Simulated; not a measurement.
YbSe:

```
Yb Se
1.0
     0.00000    2.93350    2.93350
     2.93350    0.00000    2.93350
     2.93350    2.93350    0.00000
Yb Se
1 1
Direct
  0.00000 0.00000 0.00000
  0.50000 0.50000 0.50000
```

Base run:

| Quantity | Value |
| --- | --- |
| Program | unnamed code |
| Functional | PBEsol |
| Potentials or basis | all-electron LAPW, scalar-relativistic |
| Cutoff | 248 eV |
| Density cutoff | 991 eV |
| Basis error allowed | 0.001 eV/atom |
| k mesh | 8 × 8 × 8 |
| Occupations | fermi-dirac, width 0.05 eV |
| Spin | collinear spin, ferromagnetic start |
| Starting moments | [1.0, 0.0] μB |

Its results: pressure -3.5 GPa; net moment 0.00 μB per cell.

Problem. After a change of settings the same cell gave: pressure -5.8 GPa; net moment 0.00 μB per cell. Which change was it?
A. hubbard terms from none to Yb f U = 8 eV
B. functional from PBEsol to r2SCAN
C. functional from PBEsol to LDA
D. potentials or basis from all-electron LAPW, scalar-relativistic to all-electron LAPW, non-relativistic

Solution. C.

LDA binds more tightly than PBEsol, so the same cell stands under less pressure.

Caveats: an open f shell can end in a state above the lowest.

Not every run made on this cell is shown here.

Time and hardware: 10 timed runs behind this (inputs of 2 atoms) needed 26 s to 3 min of wall time each (median 46 s), on 2 threads of various AMD EPYC, Arm Neoverse and Intel Xeon processors. Among them: PBEsol band structure (4 runs), 26 to 39 s each; LDA band structure, 38 s; r2SCAN band structure, 53 s. This isn't a like-for-like benchmark. The hosts were shared, and the program was a development build.
